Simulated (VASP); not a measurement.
A calculation with VASP 6.6.1 of TaRu (ASE script, Cartesian positions):

The input run.py:

```python
from ase.calculators.vasp import Vasp
from ase.dft.bandgap import bandgap
from ase.io import read

atoms = read('TaRu.xyz')
calc = Vasp(
    directory='calc',
    xc='pbe',
    pp='PBE',
    setups='recommended',
    pp_version='54',
    prec='Accurate',
    encut=520,
    ediff=1e-06,
    ismear=0,
    sigma=0.05,
    lreal=False,
    lasph=True,
    nelm=80,
    algo='Fast',
    isif=2,
    lwave=False,
    lcharg=False,
    kpts=[9, 9, 8],
    gamma=True,
    nbands=20,
)
atoms.calc = calc

print('energy (eV):', atoms.get_potential_energy())
print('free energy (eV):', atoms.get_potential_energy(force_consistent=True))
print('forces (eV/A):')
print(atoms.get_forces())
print('stress (eV/A^3, Voigt):', atoms.get_stress())
print('Fermi level (eV):', calc.get_fermi_level())
gap, top, bottom = bandgap(calc)
print('band gap (eV):', gap, 'from (spin, k, band)', top, 'to', bottom)
```

File TaRu.xyz:

```xyz
2
Lattice="3.0530000000 0.0000000000 0.0000000000 0.0000000000 3.0530000000 0.0000000000 0.0000000000 0.0000000000 3.3890000000" Properties=species:S:1:pos:R:3 pbc="T T T"
Ta     1.5265000000      1.5265000000      1.6945000000
Ru     0.0000000000      0.0000000000      0.0000000000
```

Potentials or basis: VASP PAW PBE potentials, release 54 (Ta_pv, Ru_pv).

The run is started by

```bash
$ python run.py
```

Task: Write the same calculation in another form: native input, structure from a POSCAR.

Result: As run:

Contents of INCAR:

```
SYSTEM = TaRu
ALGO = Normal ; EDIFF = 1E-7
ENCUT = 520 ; GGA = PE
ISIF = 2 ; ISMEAR = 0
LASPH = .True. ; LCHARG = .True.
LELF = .True. ; LREAL = .False.
LVHAR = .True. ; LWAVE = .False.
NBANDS = 20 ; NELM = 60
PREC = Accurate ; SIGMA = 0.05
```

File KPOINTS:

```
k-points
0
Gamma
  9 9 8
  0 0 0
```

POSCAR

```
TaRu
1.0
    3.0530000000      0.0000000000      0.0000000000
    0.0000000000      3.0530000000      0.0000000000
    0.0000000000      0.0000000000      3.3890000000
Ta Ru
1 1
Direct
    0.5000000000      0.5000000000      0.5000000000
    0.0000000000      0.0000000000      0.0000000000
```

Potentials or basis: VASP PAW PBE potentials, release 54 (Ta_pv, Ru_pv).

Launch:

```sh
$ cat potpaw_PBE.54/Ta_pv/POTCAR potpaw_PBE.54/Ru_pv/POTCAR > POTCAR
$ mpirun -np 1 vasp_std > vasp.out
```

Both were run:

|  | ASE script, Cartesian positions | native input, structure from a POSCAR |
| --- | --- | --- |
| Pressure | 3.4 GPa | 3.4 GPa |
| Band gap on the k mesh | none (metal or under the smearing width) | none (metal or under the smearing width) |

Keys that steer only the numerical path or the files written may differ.

Of two timed runs behind this (PBE single point; inputs of 2 atoms), the shorter took 23 s of wall time and the longer 30 s, on one MPI rank of Intel Xeon Platinum 8488C (Sapphire Rapids). The hosts were shared, so the times are rough.
